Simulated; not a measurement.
## Hf$_{3}$N$_{4}$: moving Hf off its site

Hf$_{3}$N$_{4}$, R-3m, a = 3.409 Å, c = 25.235 Å (as given, not relaxed at this level: -5.5 GPa, forces to 0.05 eV/Å). The structure is a Materials Project entry; whether it is the stable form wasn't checked. The program: PBEsol, PAW, 420 eV, Γ-centred 12×12×12 mesh on 7 atoms, Gaussian smearing 0.05 eV; no spin polarisation.

```yaml
crystal:
  lattice:
    - [1.70459, 0.98415, 8.41159]
    - [-1.70459, 0.98415, 8.41159]
    - [0.00000, -1.96830, 8.41159]
  atoms:
    - { symbol: Hf, position: [0.22199, 0.22199, 0.22199] }
    - { symbol: Hf, position: [0.77801, 0.77801, 0.77801] }
    - { symbol: Hf, position: [0.00000, 0.00000, 0.00000] }
    - { symbol: N, position: [0.62189, 0.62189, 0.62189] }
    - { symbol: N, position: [0.86774, 0.86774, 0.86774] }
    - { symbol: N, position: [0.13226, 0.13226, 0.13226] }
    - { symbol: N, position: [0.37811, 0.37811, 0.37811] }
```

Atom 3 (Hf) moves by x along the unit vector (0.000, 0.000, 1.000), with its periodic images; all else is held. y is the free energy of the cell over the start, F the force along the path summed over the moved atoms. Symmetry makes y even in x.

```
 x (Å) y (meV) F (eV/Å)
-0.200    331.3      3.32
-0.120    119.0      1.99
-0.040     13.2      0.66
 0.000      0.0      0.00
 0.060     29.7     -0.99
 0.080     52.9     -1.32
 0.100     82.6     -1.65
 0.140    162.1     -2.32
 0.160        ?         ?
 0.180    268.2     -2.99
```

Question: Fit y = c2 x² + c4 x⁴ to the energies of the other rows, give the force constant, and predict energy and force of the missing row.

Answer: Least squares on the rows shown. y = 8255.8 x² + 672.14 x⁴. The force constant is 2 c2 = 16.5 eV/Å², for the cell as given, at -5.5 GPa (for all images moving together, not for a lone atom). The force −dy/dx at the missing row is -2.65 eV/Å (computed -2.65). At x = 0.160 the fit asked for gives 211.8 meV. The run gave 211.8 meV, the same to the digits shown.

Spin–orbit coupling is left out, which can shift energies with elements as heavy as these.

Time and hardware: 10 of the runs behind this (PBEsol single point; inputs of 7 atoms) took 18 to 31 s of wall time each (median 21 s), on 2 threads of Intel Xeon 6975P-C (Granite Rapids). Launch command: `dft run input.yaml --threads 2 --pin off --max-ram 5120MiB --backend cpu --events-out ev --progress --plain --runs-dir out`. The hosts were shared with other jobs. The program was a development build.
